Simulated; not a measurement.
**TaC: energy and pressure over a range of volumes, part 1 of 2**

How stiff is TaC, and at what volume does the pressure vanish? The cell is scaled evenly, atoms carried along, and solved with LAPW, PAW and all-electron datasets made for the crystal.

Program: an electronic-structure code. Level of theory: DFT LDA, scalar-relativistic. These are calculated values, not measurements.

**What is known from experiment.**

Rietveld refinement of X-ray data from a commercial powder gives $a = 4.4557 \pm 0.0001$ Å at room temperature [1]. A 150 nm sputtered (111) film on sapphire, annealed at 1600 °C, is slightly rhombohedral, with a cell angle of 89.7° [2]; this describes the supported film, not the bulk cubic phase.

Magnetic susceptibility places the superconducting transition at 10.3 K both in loose powder [1] and in a flux-grown single crystal [3]. An s-wave fit to the crystal's specific heat gives a lower 9.7 K [3]. A 3 nm epitaxial (111) film on 4H-SiC has its resistive transition at 9.1 K, which the source considers consistent with stoichiometric cubic TaC [4]. Carbon vacancies, common in this carbide, lower the transition temperature.

The normal-state electronic specific-heat coefficient is $3.1 \pm 0.8$ mJ mol$^{-1}$ K$^{-2}$ for pressed powder [1]. The crystal gives 2.21 mJ mol$^{-1}$ K$^{-2}$, from a fit that left the coefficient free in case part of the sample was not superconducting [3]. Electron-phonon coupling raises this coefficient above the bare band-structure value by a factor $1+\lambda$.

The coupling constant $\lambda$, derived from the McMillan formula with $\mu^* = 0.13$, is $0.65 \pm 0.03$ for the powder [1] and 0.986 for the crystal [3]. With nearly equal transition temperatures, the difference lies in the Debye temperatures used; the larger $\lambda$ rests on a resistive one that is unusually low for so stiff a carbide, and is therefore doubtful.

Sources

[1] "Superconductivity and topological aspects of the rock-salt carbides NbC and TaC" (2020, arXiv:2006.02321)
[2] "Designing low-cost TaC virtual substrates for $Al_xGa_{1-x}N$ epitaxy" (2022, arXiv:2208.11769)
[3] "Superconductivity in centrosymmetric topological superconductor candidate TaC" (2021, arXiv:2102.02003)
[4] "Bottom-up growth of monolayer honeycomb SiC" (2023, arXiv:2301.06498)

The runs below aren't set against these values.

**1. The system as given**

The structure is cubic, space group Fm-3m (No. 225). The conventional cell has a = 4.454 Å, b = 4.454 Å, c = 4.454 Å, α = 90.00°, β = 90.00°, γ = 90.00°. Around Ta (site symmetry m-3m) lie 6 C at 2.23 Å. C (site symmetry m-3m) is surrounded by 6 Ta at 2.23 Å.

Coordinates:

```xyz
2
Lattice="0.0000 2.2270 2.2270 2.2270 0.0000 2.2270 2.2270 2.2270 0.0000" Properties=species:S:1:pos:R:3 pbc="T T T"
Ta    0.0000    0.0000    0.0000
C     2.2270    2.2270    2.2270
```

The geometry is a database entry used as it stands. It may stem from high pressure or temperature, or be incomplete, so it serves as a test cell.

Atoms are numbered in the order of the input: Ta1, C2.

**2. Volume × 0.94, LAPW**

Contents of input.yaml:

```yaml
crystal:
  lattice:
    - [0.0, 2.1815382641, 2.1815382641]
    - [2.1815382641, 0.0, 2.1815382641]
    - [2.1815382641, 2.1815382641, 0.0]
  atoms:
    - { symbol: Ta, position: [0.0, 0.0, 0.0] }
    - { symbol: C, position: [0.5, 0.5, 0.5] }
kpoints:
  mp_grid: { grid: [16, 16, 16] }
  band_path:
    path:
      - [0.0, 0.0, 0.0]
      - [0.5, 0.0, 0.5]
      - [0.625, 0.25, 0.625]
      - [0.375, 0.375, 0.75]
      - [0.0, 0.0, 0.0]
      - [0.5, 0.5, 0.5]
      - [0.5, 0.25, 0.75]
      - [0.5, 0.0, 0.5]
    npoints: 5
scf:
  occupations: { method: fermi_dirac, width: 0.05 }
hamiltonian:
  xc: lda
  pseudopotentials: { kind: all_electron, lapw: { basis_error: 0.001 } }
output:
  forces: true
  stress: true
  eigenvalues: true
```

Run with:

```bash
$ dft run input.yaml --threads 1 --pin off --max-ram 3072MiB --backend cpu --events-out ev --progress --plain --runs-dir out
```

Standard output (excerpt; [...] marks lines left out):

```text
LAPW: plane waves up to 9.512 Å⁻¹, error target 1.0e-3 eV per atom; small_component_spin mean_spin; C in spheres of 0.893 Å, 6 of its electrons in bands, Dirac shells []; Ta in spheres of 1.289 Å, 43 of its electrons in bands, Dirac shells []
[...]
Pseudopotentials: kind: all_electron
Pseudopotential: Ta, LAPW, valence charge 43, Koelling and Harmon's equation, gaussian nucleus
Pseudopotential: C, LAPW, valence charge 6, Koelling and Harmon's equation, gaussian nucleus
Functional definition: SPW92
[...]
Crystal: 2 atoms, lattice volume = 20.764 Å³
Basis set: ecut = 344.7131965658343 eV, 307 PW (Γ), exchange–correlation at level 2
Bands: 30, of which v1, the nominal top of the filled ones, is band 25 counted from 1 (24 counted from 0)
Symmetry: 48 space group operations
Space group: Fm-3m (ITA 225), of the structure as read, at distance tolerance 2.7e-5 Å
k-points: 145 of 4096
[...]
SCF iter   1: F=—  HF=-425352.077729 eV  |F-HF|=—  |Δ(HF+E_count)|=         —  Δρ=1.48e-1  dr2=5.64e0  ethr=1.15e-2  ⟨swp⟩=2.0  Hψ=26630  notcnv=0
[...]
the basis was enlarged: its passes take 121.9 KiB over the memory plan, 1 of 1 planned eigensolver slots
[...]
SCF iter  10: F=-425349.942274 eV  HF=-425349.942274 eV  |F-HF|=7.74e-9  |Δ(HF+E_count)|=   4.67e-8  Δρ=4.46e-6  dr2=4.47e-9  ethr=3.07e-10  ⟨swp⟩=2.9  Hψ=13095  notcnv=0
[...]
NSCF: frozen V_eff on 36 k-points
SCF converged after 10 iterations
Free energy (F): -425349.942274 eV
[...]
E sigma→0 (E₀):  -425349.940738 eV
Entropy (-TS):   -0.003071 eV (-1.535 meV/atom)
Fermi energy:    26.448982 eV
[...]
--- Forces (eV/Å), atoms counted from 1 ---
  atom   1  Ta    -0.00000000     0.00000000     0.00000000
  atom   2  C      0.00000000    -0.00000000    -0.00000000
[...]
--- Stress (GPa, compression-positive) ---
       12.936151       0.000000       0.000000
        0.000000      12.936151      -0.000000
        0.000000      -0.000000      12.936151
  P = ⅓ Tr σ = 12.9362 GPa (129.362 kbar)
--- Band table (eV; the first three rows and the last of 145) ---
[...]
```

Run time: 42 s. Hardware: 1 thread of Arm Neoverse V2, shared host; peak memory 0.54 GiB.

This run gives: pressure 12.94 GPa; no gap.

**3. Volume × 0.94, PAW**

Contents of input.yaml:

```yaml
crystal:
  lattice:
    - [0.0, 2.1815382641, 2.1815382641]
    - [2.1815382641, 0.0, 2.1815382641]
    - [2.1815382641, 2.1815382641, 0.0]
  atoms:
    - { symbol: Ta, position: [0.0, 0.0, 0.0] }
    - { symbol: C, position: [0.5, 0.5, 0.5] }
kpoints:
  mp_grid: { grid: [16, 16, 16] }
scf:
  occupations: { method: fermi_dirac, width: 0.05 }
hamiltonian:
  xc: lda
  pseudopotentials: { kind: paw }
output:
  forces: true
  stress: true
  eigenvalues: true
  efg: { contact_densities: true }
```

Run with:

```bash
$ dft run input.yaml --threads 1 --pin off --max-ram 3072MiB --backend cpu --events-out ev --progress --plain --runs-dir out
```

Standard output (excerpt; [...] marks lines left out):

```text
Ta: output.efg is read without spin–orbit coupling, which moves field gradients at and beside such atoms by some per cent and up to a factor of two; PAW files take it under magnetization.noncollinear and magnetization.spin_orbit
[...]
Pseudopotentials: kind: paw
Pseudopotential: Ta, paw, valence charge 13, recommended cutoff 420 eV (normal)
Pseudopotential: C, paw, valence charge 4, recommended cutoff 420 eV (normal)
[... 1 set-up line as earlier in the session ...]
[...]
Crystal: 2 atoms, lattice volume = 20.764 Å³
Basis set: ecut = 420 eV, 411 PW (Γ)
Bands: 13, of which v1, the nominal top of the filled ones, is band 9 counted from 1 (8 counted from 0)
[... 2 set-up lines as earlier in the session ...]
k-points: 145 of 4096
[...]
--- Forces (eV/Å), atoms counted from 1 ---
  atom   1  Ta    -0.00000000    -0.00000000    -0.00000000
  atom   2  C      0.00000000    -0.00000000     0.00000000
[...]
--- Stress (GPa, compression-positive) ---
       13.367531       0.000000      -0.000000
       -0.000000      13.367531       0.000000
        0.000000      -0.000000      13.367531
  P = ⅓ Tr σ = 13.3675 GPa (133.675 kbar)
--- PAW observables at the nuclei: V_zz in 10²¹ V/m², potentials from the cell's mean, atoms counted from 1 ---
  atom   1  Ta V_zz =    +0.000000   η = 0.0000   by run symmetry: forbidden
            electrostatic potential = -14502.681800 V   contact ρ = 8123662.384486 e/Å³
  atom   2  C  V_zz =    -0.000000   η = 0.0000   by run symmetry: forbidden
            electrostatic potential = -432.686298 V   contact ρ = 852.050573 e/Å³
--- Band table (eV; the first three rows and the last of 145) ---
  k-point 0: bands = ["-47.4829", "-13.7410", "-13.7410", "-13.7410", "5.9834", "19.5606", "19.5606", "19.5606", "20.5621", "20.5621", "20.5621", "21.7498", "21.7498"]
[...]
```

Run time: 3.9 s. Hardware: 1 thread of Arm Neoverse V2, shared host; peak memory 0.36 GiB.

Result: pressure 13.37 GPa; no gap.

**4. Volume × 0.94, crystal datasets**

Changes to input.yaml since step 3:

```diff
@@ -14,3 +14,3 @@
   xc: lda
-  pseudopotentials: { kind: paw }
+  pseudopotentials: { kind: all_electron, datasets: crystal }
 output:
```

Run with:

```bash
$ dft run input.yaml --threads 1 --pin off --max-ram 3072MiB --backend cpu --events-out ev --progress --plain --runs-dir out
```

Standard output (excerpt; [...] marks lines left out):

```text
[...]
band count auto-derived: 22 (N_el = 31.0; filled up to band 16; 20 by the electrons, moments and atoms)
Ta: output.efg is read without spin–orbit coupling, which moves field gradients at and beside such atoms by some per cent and up to a factor of two; PAW files take it under magnetization.noncollinear and magnetization.spin_orbit
[...]
[... 1 set-up line as earlier in the session ...]
Pseudopotential: Ta, paw, valence charge 27, recommended cutoff 480 eV (normal), Koelling and Harmon's equation, gaussian nucleus
Pseudopotential: C, paw, valence charge 4, recommended cutoff 480 eV (normal), Koelling and Harmon's equation, gaussian nucleus
[... 1 set-up line as earlier in the session ...]
[...]
Crystal: 2 atoms, lattice volume = 20.764 Å³
Basis set: ecut = 480 eV, 531 PW (Γ)
Bands: 22, of which v1, the nominal top of the filled ones, is band 16 counted from 1 (15 counted from 0)
[... 1 set-up line as earlier in the session ...]
[...]
  atom   1  Ta    -0.00000000     0.00000000     0.00000000
  atom   2  C      0.00000000     0.00000000    -0.00000000
[...]
--- Stress (GPa, compression-positive) ---
       12.935710       0.000000      -0.000000
       -0.000000      12.935710      -0.000000
        0.000000       0.000000      12.935710
  P = ⅓ Tr σ = 12.9357 GPa (129.357 kbar)
--- PAW observables at the nuclei: V_zz in 10²¹ V/m², potentials from the cell's mean, atoms counted from 1 ---
  atom   1  Ta V_zz =    -0.000000   η = 0.0000   by run symmetry: forbidden
            electrostatic potential = -14496.432942 V   contact ρ = 8119530.178831 e/Å³
  atom   2  C  V_zz =    -0.000000   η = 0.0000   by run symmetry: forbidden
            electrostatic potential = -430.592440 V   contact ρ = 852.196713 e/Å³
--- Band table (eV; the first three rows and the last of 145) ---
  k-point 0: bands = ["-42.0724", "-8.3269", "-8.3269", "-8.3269", "6.1518", "6.1518", "6.1518", "6.1539", "6.2134", "6.2134", "6.2134", "11.4249", "24.9986", "24.9986", "24.9986", "26.0137", "26.0137", "26.0137", "27.1827", "27.1827"]
[...]
```

It took 30 s on 1 thread of Arm Neoverse V2, shared host; peak memory 0.77 GiB.

This run gives: pressure 12.94 GPa; no gap.

**5. Volume × 0.98, LAPW**

Contents of input.yaml:

```yaml
crystal:
  lattice:
    - [0.0, 2.2120532409, 2.2120532409]
    - [2.2120532409, 0.0, 2.2120532409]
    - [2.2120532409, 2.2120532409, 0.0]
  atoms:
    - { symbol: Ta, position: [0.0, 0.0, 0.0] }
    - { symbol: C, position: [0.5, 0.5, 0.5] }
kpoints:
  mp_grid: { grid: [16, 16, 16] }
  band_path:
    path:
      - [0.0, 0.0, 0.0]
      - [0.5, 0.0, 0.5]
      - [0.625, 0.25, 0.625]
      - [0.375, 0.375, 0.75]
      - [0.0, 0.0, 0.0]
      - [0.5, 0.5, 0.5]
      - [0.5, 0.25, 0.75]
      - [0.5, 0.0, 0.5]
    npoints: 5
scf:
  occupations: { method: fermi_dirac, width: 0.05 }
hamiltonian:
  xc: lda
  pseudopotentials: { kind: all_electron, lapw: { basis_error: 0.001 } }
output:
  forces: true
  stress: true
  eigenvalues: true
```

Run with:

```bash
$ dft run input.yaml --threads 1 --pin off --max-ram 3072MiB --backend cpu --events-out ev --progress --plain --runs-dir out
```

Standard output (excerpt; [...] marks lines left out):

```text
LAPW: plane waves up to 9.365 Å⁻¹, error target 1.0e-3 eV per atom; small_component_spin mean_spin; C in spheres of 0.908 Å, 6 of its electrons in bands, Dirac shells []; Ta in spheres of 1.304 Å, 43 of its electrons in bands, Dirac shells []
[...]
[... 4 set-up lines as earlier in the session ...]
[...]
Crystal: 2 atoms, lattice volume = 21.648 Å³
Basis set: ecut = 334.16005061065226 eV, 307 PW (Γ), exchange–correlation at level 2
Bands: 30, of which v1, the nominal top of the filled ones, is band 25 counted from 1 (24 counted from 0)
[... 1 set-up line as earlier in the session ...]
Space group: Fm-3m (ITA 225), of the structure as read, at distance tolerance 2.8e-5 Å
k-points: 145 of 4096
[...]
the basis was enlarged: its passes take 121.9 KiB over the memory plan, 1 of 1 planned eigensolver slots
[...]
SCF iter  10: F=-425349.968882 eV  HF=-425349.968882 eV  |F-HF|=2.71e-8  |Δ(HF+E_count)|=   1.02e-7  Δρ=1.07e-5  dr2=2.64e-8  ethr=8.29e-10  ⟨swp⟩=2.7  Hψ=12988  notcnv=0
[...]
NSCF: frozen V_eff on 36 k-points
SCF converged after 10 iterations
Free energy (F): -425349.968882 eV
[...]
E sigma→0 (E₀):  -425349.967292 eV
Entropy (-TS):   -0.003180 eV (-1.590 meV/atom)
Fermi energy:    25.302617 eV
[...]
--- Forces (eV/Å), atoms counted from 1 ---
  atom   1  Ta    -0.00000000     0.00000000     0.00000000
  atom   2  C      0.00000000     0.00000000     0.00000000
[...]
--- Stress (GPa, compression-positive) ---
       -2.727029       0.000000       0.000000
        0.000000      -2.727029      -0.000000
        0.000000      -0.000000      -2.727029
  P = ⅓ Tr σ = -2.7270 GPa (-27.270 kbar)
--- Band table (eV; the first three rows and the last of 145) ---
[...]
```

Run time: 42 s. Hardware: 1 thread of Arm Neoverse V2, shared host; peak memory 0.53 GiB.

Read from it: pressure -2.73 GPa; no gap.

**6. Volume × 0.98, PAW**

Contents of input.yaml:

```yaml
crystal:
  lattice:
    - [0.0, 2.2120532409, 2.2120532409]
    - [2.2120532409, 0.0, 2.2120532409]
    - [2.2120532409, 2.2120532409, 0.0]
  atoms:
    - { symbol: Ta, position: [0.0, 0.0, 0.0] }
    - { symbol: C, position: [0.5, 0.5, 0.5] }
kpoints:
  mp_grid: { grid: [16, 16, 16] }
scf:
  occupations: { method: fermi_dirac, width: 0.05 }
hamiltonian:
  xc: lda
  pseudopotentials: { kind: paw }
output:
  forces: true
  stress: true
  eigenvalues: true
  efg: { contact_densities: true }
  write_density: true
  write_potential: true
  elf: true
  volumetric_format: npy
```

Run with:

```bash
$ dft run input.yaml --threads 1 --pin off --max-ram 3072MiB --backend cpu --events-out ev --progress --plain --runs-dir out
```

Standard output (excerpt; [...] marks lines left out):

```text
Ta: output.efg is read without spin–orbit coupling, which moves field gradients at and beside such atoms by some per cent and up to a factor of two; PAW files take it under magnetization.noncollinear and magnetization.spin_orbit
[...]
[... 4 set-up lines as earlier in the session ...]
[...]
Crystal: 2 atoms, lattice volume = 21.648 Å³
Basis set: ecut = 420 eV, 411 PW (Γ)
Bands: 13, of which v1, the nominal top of the filled ones, is band 9 counted from 1 (8 counted from 0)
[... 2 set-up lines as earlier in the session ...]
k-points: 145 of 4096
[...]
--- Forces (eV/Å), atoms counted from 1 ---
  atom   1  Ta    -0.00000000     0.00000000    -0.00000000
  atom   2  C      0.00000000    -0.00000000    -0.00000000
[...]
--- Stress (GPa, compression-positive) ---
       -2.492500       0.000000      -0.000000
        0.000000      -2.492500       0.000000
        0.000000       0.000000      -2.492500
  P = ⅓ Tr σ = -2.4925 GPa (-24.925 kbar)
--- PAW observables at the nuclei: V_zz in 10²¹ V/m², potentials from the cell's mean, atoms counted from 1 ---
  atom   1  Ta V_zz =    -0.000000   η = 0.0000   by run symmetry: forbidden
            electrostatic potential = -14501.243027 V   contact ρ = 8123654.360394 e/Å³
  atom   2  C  V_zz =    -0.000000   η = 0.0000   by run symmetry: forbidden
            electrostatic potential = -431.378213 V   contact ρ = 851.996896 e/Å³
--- Band table (eV; the first three rows and the last of 145) ---
  k-point 0: bands = ["-48.5238", "-14.7898", "-14.7898", "-14.7898", "5.3393", "18.7124", "18.7124", "18.7124", "19.6575", "19.6575", "19.6575", "20.7714", "20.7714"]
[...]
```

Run time: 4.7 s. Hardware: 1 thread of Arm Neoverse V2, shared host; peak memory 0.37 GiB.

In short: pressure -2.49 GPa; no gap.

**7. Volume × 0.98, crystal datasets**

Changes to input.yaml since step 6:

```diff
@@ -14,3 +14,3 @@
   xc: lda
-  pseudopotentials: { kind: paw }
+  pseudopotentials: { kind: all_electron, datasets: crystal }
 output:
@@ -20,5 +20 @@
   efg: { contact_densities: true }
-  write_density: true
-  write_potential: true
-  elf: true
-  volumetric_format: npy
```

Run with:

```bash
$ dft run input.yaml --threads 1 --pin off --max-ram 3072MiB --backend cpu --events-out ev --progress --plain --runs-dir out
```

Standard output (excerpt; [...] marks lines left out):

```text
[...]
band count auto-derived: 22 (N_el = 31.0; filled up to band 16; 20 by the electrons, moments and atoms)
Ta: output.efg is read without spin–orbit coupling, which moves field gradients at and beside such atoms by some per cent and up to a factor of two; PAW files take it under magnetization.noncollinear and magnetization.spin_orbit
[...]
[... 1 set-up line as earlier in the session ...]
Pseudopotential: Ta, paw, valence charge 27, recommended cutoff 460 eV (normal), Koelling and Harmon's equation, gaussian nucleus
Pseudopotential: C, paw, valence charge 4, recommended cutoff 460 eV (normal), Koelling and Harmon's equation, gaussian nucleus
[... 1 set-up line as earlier in the session ...]
[...]
Crystal: 2 atoms, lattice volume = 21.648 Å³
Basis set: ecut = 460 eV, 531 PW (Γ)
Bands: 22, of which v1, the nominal top of the filled ones, is band 16 counted from 1 (15 counted from 0)
[... 1 set-up line as earlier in the session ...]
[...]
  atom   1  Ta    -0.00000000    -0.00000000    -0.00000000
  atom   2  C      0.00000000    -0.00000000     0.00000000
[...]
--- Stress (GPa, compression-positive) ---
       -2.730561       0.000000       0.000000
       -0.000000      -2.730561       0.000000
       -0.000000       0.000000      -2.730561
  P = ⅓ Tr σ = -2.7306 GPa (-27.306 kbar)
--- PAW observables at the nuclei: V_zz in 10²¹ V/m², potentials from the cell's mean, atoms counted from 1 ---
  atom   1  Ta V_zz =    -0.000000   η = 0.0000   by run symmetry: forbidden
            electrostatic potential = -14495.111688 V   contact ρ = 8119522.076556 e/Å³
  atom   2  C  V_zz =    -0.000000   η = 0.0000   by run symmetry: forbidden
            electrostatic potential = -429.308251 V   contact ρ = 852.143734 e/Å³
--- Band table (eV; the first three rows and the last of 145) ---
  k-point 0: bands = ["-43.3190", "-9.5865", "-9.5865", "-9.5865", "4.8728", "4.8728", "4.8728", "4.8729", "4.9247", "4.9247", "4.9247", "10.5585", "23.9293", "23.9293", "23.9293", "24.8835", "24.8835", "24.8835", "25.9847", "25.9847"]
[...]
```

Run time: 27 s. Hardware: 1 thread of Arm Neoverse V2, shared host; peak memory 0.71 GiB.

In short: pressure -2.73 GPa; no gap.

**8. Volume × 1.01, LAPW**

Contents of input.yaml:

```yaml
crystal:
  lattice:
    - [0.0, 2.2343987254, 2.2343987254]
    - [2.2343987254, 0.0, 2.2343987254]
    - [2.2343987254, 2.2343987254, 0.0]
  atoms:
    - { symbol: Ta, position: [0.0, 0.0, 0.0] }
    - { symbol: C, position: [0.5, 0.5, 0.5] }
kpoints:
  mp_grid: { grid: [16, 16, 16] }
  band_path:
    path:
      - [0.0, 0.0, 0.0]
      - [0.5, 0.0, 0.5]
      - [0.625, 0.25, 0.625]
      - [0.375, 0.375, 0.75]
      - [0.0, 0.0, 0.0]
      - [0.5, 0.5, 0.5]
      - [0.5, 0.25, 0.75]
      - [0.5, 0.0, 0.5]
    npoints: 5
scf:
  occupations: { method: fermi_dirac, width: 0.05 }
hamiltonian:
  xc: lda
  pseudopotentials: { kind: all_electron, lapw: { basis_error: 0.001 } }
output:
  forces: true
  stress: true
  eigenvalues: true
```

Run with:

```bash
$ dft run input.yaml --threads 1 --pin off --max-ram 3072MiB --backend cpu --events-out ev --progress --plain --runs-dir out
```

Standard output (excerpt; [...] marks lines left out):

```text
LAPW: plane waves up to 9.260 Å⁻¹, error target 1.0e-3 eV per atom; small_component_spin mean_spin; C in spheres of 0.919 Å, 6 of its electrons in bands, Dirac shells []; Ta in spheres of 1.315 Å, 43 of its electrons in bands, Dirac shells []
[...]
[... 4 set-up lines as earlier in the session ...]
[...]
Crystal: 2 atoms, lattice volume = 22.311 Å³
Basis set: ecut = 326.71767862155815 eV, 307 PW (Γ), exchange–correlation at level 2
Bands: 30, of which v1, the nominal top of the filled ones, is band 25 counted from 1 (24 counted from 0)
[... 2 set-up lines as earlier in the session ...]
k-points: 145 of 4096
[...]
the basis was enlarged: its passes take 121.9 KiB over the memory plan, 1 of 1 planned eigensolver slots
[...]
SCF iter  10: F=-425349.936877 eV  HF=-425349.936877 eV  |F-HF|=3.13e-8  |Δ(HF+E_count)|=   1.01e-7  Δρ=1.10e-5  dr2=2.97e-8  ethr=9.22e-10  ⟨swp⟩=2.5  Hψ=12999  notcnv=0
[...]
NSCF: frozen V_eff on 36 k-points
SCF converged after 10 iterations
Free energy (F): -425349.936877 eV
[...]
E sigma→0 (E₀):  -425349.935231 eV
Entropy (-TS):   -0.003293 eV (-1.646 meV/atom)
Fermi energy:    24.496619 eV
[...]
--- Forces (eV/Å), atoms counted from 1 ---
  atom   1  Ta     0.00000000    -0.00000000    -0.00000000
  atom   2  C      0.00000000    -0.00000000    -0.00000000
[...]
--- Stress (GPa, compression-positive) ---
      -12.479628       0.000000       0.000000
        0.000000     -12.479628       0.000000
        0.000000       0.000000     -12.479628
  P = ⅓ Tr σ = -12.4796 GPa (-124.796 kbar)
--- Band table (eV; the first three rows and the last of 145) ---
[...]
```

Run time: 42 s. Hardware: 1 thread of Arm Neoverse V2, shared host; peak memory 0.53 GiB.

Read from it: pressure -12.48 GPa; no gap.

(Continued in part 2 of 2.)
